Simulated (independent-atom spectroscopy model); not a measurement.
# Cs₂NaInCl₆: X-ray fluorescence

Material: Cs₂NaInCl₆, density 3.523 g/cm³ (from a cell in the Crystallography Open Database). Calculated with the Sherman equation for a thick sample under monochromatic light: primary fluorescence only, ideal detector. Only a fixed set of main lines is modelled (Kα, Kβ; from Sc Lℓ, Lη, Lα, Lβ1-4,6,15, Lγ1-3; from Gd Mα and Mβ, which are rough), and Siegbahn partners within 80 eV are merged at their weighted mean. Lines under 1 keV or 0.3 % are left out.

Conditions: 59.54 keV photons, incidence 90°, take-off 30° from the surface.

| energy (keV) | assignment | relative intensity | depth (μm) |
| --- | --- | --- | --- |
| 24.002 | In Kα2 | 17.2 | 100 |
| 24.210 | In Kα1 | 32.8 | 100 |
| 27.263 | In Kβ1,3 | 11.8 | 130 |
| 27.863 | In Kβ2 | 2.3 | 140 |
| 30.625 | Cs Kα2 | 52.8 | 100 |
| 30.973 | Cs Kα1 | 100.0 | 100 |
| 34.964 | Cs Kβ1,3 | 37.6 | 130 |
| 35.819 | Cs Kβ2 | 8.3 | 140 |

The depth is the 1/e sampling depth of each line in this geometry.

Question: How do the shares of the listed intensity compare with the atomic fractions?

Answer: Cs: 75.6 % of the intensity, 20.0 % of the atoms; In: 24.4 % of the intensity, 10.0 % of the atoms. Excitation, fluorescence yield and absorption in the matrix differ from line to line. No peak is listed for Na, Cl (not excited, outside the range or under the cut).
